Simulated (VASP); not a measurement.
Crystal: MnSe.

```xyz
4
Lattice="4.1200 0.0000 0.0000 -2.0600 3.5680 0.0000 0.0000 0.0000 6.7200" Properties=species:S:1:pos:R:3 pbc="T T T"
Se    2.0600    1.1893    5.9472
Se    0.0000    2.3787    2.5872
Mn    2.0600    1.1893    3.3600
Mn    0.0000    2.3787    0.0000
```

* Program: VASP 6.6.1
* Task: single point
* Functional: PBE
* Potentials or basis: VASP PAW PBE potentials, release 64 (Se, Mn_pv)
* Cutoff: 520 eV
* k mesh: 8 × 8 × 4
* Occupations: fermi-dirac, width 0.05 eV
* Spin: collinear spin, ferromagnetic start
* Starting moments: [0.0, 0.0, 4.0, 4.0] μB

On this cell: pressure 3.1 GPa; largest force 0.274 eV/Å; net moment 9.89 μB per cell; site moments Se +0.10; Mn +4.33 μB; band gap on the k mesh none (metal or under the smearing width).

The same run follows on a disturbed copy (atoms moved at random, drawn with an rms of 0.05 Å):

```
Se Mn
1.0
     4.12000    0.00000    0.00000
    -2.06000    3.56802    0.00000
     0.00000    0.00000    6.72000
Se Mn
2 2
Direct
  0.66670 0.33277 0.88008
  0.32432 0.65304 0.38452
  0.66868 0.34226 0.50114
  0.33826 0.67768 0.00095
```

Problem. What does the disturbed cell give?

Solution. The energy (extrapolated to zero smearing) moves by +3.7 meV/atom; pressure 3.1 GPa; largest force 0.550 eV/Å; net moment 9.89 μB per cell; site moments Se +0.10; Mn +4.32, +4.34 μB; band gap on the k mesh none (metal or under the smearing width).

Forces in eV/Å, atoms in the order of the input:
```
Se  -0.022  0.245 -0.057
Se  -0.004  0.451 -0.315
Mn   0.010 -0.432  0.159
Mn   0.017 -0.264  0.214
```

Stress tensor (GPa, compression positive):
```
 4.18  0.03  0.03
 0.03  3.28 -0.81
 0.03 -0.81  1.98
```

Caveats: semilocal functionals often make such compounds metallic where correlation or magnetic order opens a gap, which also shifts bond lengths; only a ferromagnetic start was run, and an antiferromagnetic order may lie lower in energy.

Run times: of two timed runs behind this (PBE single point; inputs of 4 atoms), the shorter took 1.9 min of wall time and the longer 6.7 min, on one MPI rank of Intel Xeon 6975P-C (Granite Rapids). Launch command: `mpirun -np 1 vasp_std > vasp.out`. The hosts were shared with other jobs, which can slow a run.
